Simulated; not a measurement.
Crystal: TiAu.

```xyz
4
Lattice="4.6151 0.0000 0.0000 0.0000 2.9552 0.0000 0.0000 0.0000 4.9475" Properties=species:S:1:pos:R:3 pbc="T T T"
Au    3.4613    1.4776    3.3440
Au    1.1538    1.4776    1.6035
Ti    3.4613    0.0000    0.8896
Ti    1.1538    0.0000    4.0579
```

The cell is a database's computed one.

| Quantity | Value |
| --- | --- |
| Program | unnamed code |
| Task | relaxation of cell and atoms |
| Functional | PBEsol |
| Potentials or basis | all-electron LAPW, scalar-relativistic |
| Basis error allowed | 0.002 eV/atom |
| k mesh | 6 × 9 × 6 |
| Occupations | fermi-dirac, width 0.05 eV |
| Spin | no spin polarisation |

At the start: volume 16.87 Å³/atom.

**Question.** Where does the relaxation end?

**Answer.** Over 6 steps the energy falls by 19.4 meV/atom and the volume is 16.23 Å³/atom (-3.8 %); space group Pmma (No. 51, to 0.05 Å).

The path:
```tsv
step	energy change (eV)	largest force (eV/Å)	volume (Å³)
1	0.0000	0.3300	67.48
2	-0.0752	0.0322	65.29
3	-0.0773	0.0069	64.80
4	-0.0775	0.0060	64.92
5	-0.0775	0.0020	64.91
6	-0.0775	0.0020	64.91
```

Final structure:
```xyz
4
Lattice="4.6166 0.0000 0.0000 0.0000 2.8597 0.0000 0.0000 0.0000 4.9165" Properties=species:S:1:pos:R:3 pbc="T T T"
Au    3.4625    1.4299    3.3451
Au    1.1542    1.4299    1.5714
Ti    3.4625    0.0000    0.9190
Ti    1.1542    0.0000    3.9975
```

Timing: the PBEsol cell relaxation behind this (4 atoms in its input) took 79 s of wall time on 2 threads of AMD EPYC 9R45 (Zen 5), with a peak memory of 0.92 GiB. Command: `dft run input.yaml --threads 2 --pin off --max-ram 8192MiB --backend cpu --events-out ev --progress --plain --runs-dir out`. The host was shared with other jobs. The program was a development build.
